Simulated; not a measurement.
Here is a calculation.

Contents of input.yaml:

```yaml
crystal:
  lattice:
    - [3.914, 0.0, 0.0]
    - [0.0, 3.914, 0.0]
    - [0.0, 0.0, 5.933]
  atoms:
    - { symbol: Ge, position: [0.0, 0.5, 0.72] }
    - { symbol: Ge, position: [0.5, 0.0, 0.28] }
    - { symbol: Mn, position: [0.5, 0.5, 0.0], spin: 4.0 }
    - { symbol: Mn, position: [0.0, 0.0, 0.0], spin: 4.0 }
    - { symbol: Al, position: [0.0, 0.5, 0.273] }
    - { symbol: Al, position: [0.5, 0.0, 0.727] }
hamiltonian:
  xc: r2scan
  pseudopotentials: { kind: paw }
magnetization:
  spin_polarized: true
kpoints:
  mp_grid: { grid: [7, 7, 5] }
scf:
  occupations: { method: fermi_dirac, width: 0.05 }
output:
  forces: true
  stress: true
  eigenvalues: true
relax:
  f_tol: 0.01
  max_steps: 40
  cell: { stress_tol: 0.05 }
```

Potentials or basis: built-in PAW.

Run with:

```console
$ dft run input.yaml --threads 2 --pin off --max-ram 5632MiB --backend cpu --events-out ev --progress --plain --runs-dir out
```

(1) Predict the space group after relaxing (to 0.05 Å).

(2) Predict the absolute moment.

(3) Predict the relaxed volume.

Results:

(1) P4/nmm (No. 129).

(2) 5.94 μB per cell.

(3) 14.87 Å³/atom.

Caveat: the magnetic or orbital state may not be the lowest; the PAW data sets come from PBE, with cores solved anew for the run's functional, which leaves a small shift of forces and pressure.

The r2SCAN cell relaxation behind this (6 atoms in its input) took 2.5 min of wall time on 2 threads of Arm Neoverse V2, with a peak memory of 0.73 GiB. The host was shared, so the time is rough. The program was a development build.
